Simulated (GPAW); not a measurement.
**Cu: equation of state with r2SCAN**

The system is Cu.

```
Cu
1.0
     0.00000    1.80750    1.80750
     1.80750    0.00000    1.80750
     1.80750    1.80750    0.00000
Cu
1
Cartesian
  0.0000 0.0000 0.0000
```

```
Program             : GPAW 26.7.0
Task                : equation of state
Functional          : r2SCAN
Potentials or basis : GPAW PAW data sets (gpaw-data 1.2.1)
Cutoff              : 600 eV
Basis               : pw
k mesh              : 13 × 13 × 13
Occupations         : fermi-dirac, width 0.05 eV
Spin                : no spin polarisation
Maxiter             : 150
Eos scales          : [0.94, 0.96, 0.98, 1.0, 1.02, 1.04, 1.06]
```

```
Equilibrium volume : 11.58 Å³/atom (rough: see the caveat)
Bulk modulus       : 162 GPa (rough)
```

Energy against volume, from the lowest point:
| volume (Å³/atom) | energy (meV/atom) |
| --- | --- |
| 11.102 | 10.67 |
| 11.338 | 2.56 |
| 11.574 | 0.00 |
| 11.810 | 2.33 |
| 12.047 | 8.94 |
| 12.283 | 19.34 |
| 12.519 | 33.08 |

It took 98 s on 1 thread of AMD EPYC 9R45 96-Core Processor (Zen 5) (shared host), peak memory 0.54 GiB.

Caveat: with these Cu and Au data sets, volumes or pressures lay over 1.5 % or 2 GPa off other programs in two to four cells of ten; the PAW data sets were made with another functional, which shifts forces and pressure a little.
